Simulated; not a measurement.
Crystal: CoH.

```
Co H
1.0
     0.00000    1.84296    1.84296
     1.84296    0.00000    1.84296
     1.84296    1.84296    0.00000
Co H
1 1
Cartesian
  0.0000 0.0000 0.0000
  1.8430 1.8430 1.8430
```

The cell comes from a database or a generator and needn't be the stable form of this composition.

Base run:

| Quantity | Value |
| --- | --- |
| Program | unnamed code |
| Functional | PBE |
| Potentials or basis | built-in PAW |
| Cutoff | 420 eV (not typed: the program's choice for these potentials) |
| k mesh | 12 × 12 × 12 |
| Occupations | fermi-dirac, width 0.05 eV |
| Spin | no spin polarisation |

Its results: band gap on the k mesh none (metal or under the smearing width); pressure -1.7 GPa.

Question: The run is repeated on the same cell with these changes: spin from no spin polarisation to collinear spin, ferromagnetic start. What comes out?

Answer: Band gap on the k mesh none (metal or under the smearing width); pressure 2.7 GPa; net moment 1.17 μB per cell; site moments Co +1.16; H -0.02 μB.

Of two timed runs behind this (PBE single point; inputs of 2 atoms), the shorter needed 0.51 s of wall time and the longer 1.4 s, on 2 threads of Arm Neoverse V2. The hosts were shared, and the program was a development build.
